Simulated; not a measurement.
The system is YMnSi.

```
Y Mn Si
1.0
     3.89978    0.00000    0.00000
     0.00000    3.89978    0.00000
     0.00000    0.00000    7.29856
Y Mn Si
2 2 2
Cartesian
  0.0000 1.9499 2.4456
  1.9499 0.0000 4.8530
  1.9499 1.9499 0.0000
  0.0000 0.0000 0.0000
  1.9499 0.0000 1.4823
  0.0000 1.9499 5.8163
```

The cell comes from a database or a generator and needn't be the stable form of this composition.

```yaml
Program: an electronic-structure code
Task: single point
Functional: PBE
Potentials_or_basis: built-in PAW
Cutoff: "420 eV (not typed: the program's choice for these potentials)"
k_mesh: 7 × 7 × 4
Occupations: fermi-dirac, width 0.05 eV
Spin: collinear spin, ferromagnetic start
Starting_moments: "[0.0, 0.0, 4.0, 4.0, 0.0, 0.0] μB"
```

On this cell: pressure -1.1 GPa; largest force 0.224 eV/Å; net moment 3.76 μB per cell; site moments Y -0.08; Mn +2.07; Si -0.06 μB; band gap on the k mesh none (metal or under the smearing width).

The same run follows on a disturbed copy (atoms moved at random, drawn with an rms of 0.05 Å):

```
Y Mn Si
1.0
     3.89978    0.00000    0.00000
     0.00000    3.89978    0.00000
     0.00000    0.00000    7.29856
Y Mn Si
2 2 2
Direct
  0.00876 0.50517 0.34281
  0.49934 0.00343 0.65833
  0.49749 0.50557 0.99779
  0.00825 0.00059 0.00531
  0.49048 0.00775 0.20456
  0.00348 0.50020 0.79900
```

**Question.** What changes?

**Answer.** The energy (extrapolated to zero smearing) moves by +12.6 meV/atom; pressure -1.4 GPa; largest force 0.692 eV/Å; net moment 3.65 μB per cell; site moments Y -0.11; Mn +2.08, +2.07; Si -0.06 μB; band gap on the k mesh none (metal or under the smearing width).

Forces on the atoms (eV/Å):
```
Y   -0.361  0.010 -0.458
Y    0.106 -0.031  0.535
Mn   0.272 -0.037  0.262
Mn  -0.513  0.080 -0.304
Si   0.667 -0.095 -0.159
Si  -0.172  0.072  0.124
```

Stress tensor (GPa, compression positive):
```
-0.30 -0.03  0.43
-0.03 -1.52  0.01
 0.43  0.01 -2.51
```

Timing: of two timed runs behind this (PBE single point; inputs of 6 atoms), the shorter needed 9.7 s of wall time and the longer 48 s, on 2 threads of Intel Xeon Platinum 8581C (Emerald Rapids). Launch command: `dft run input.yaml --threads 2 --pin off --max-ram 5120MiB --backend cpu --events-out ev --progress --plain --runs-dir out`. The hosts were shared with other jobs. The program was a development build.
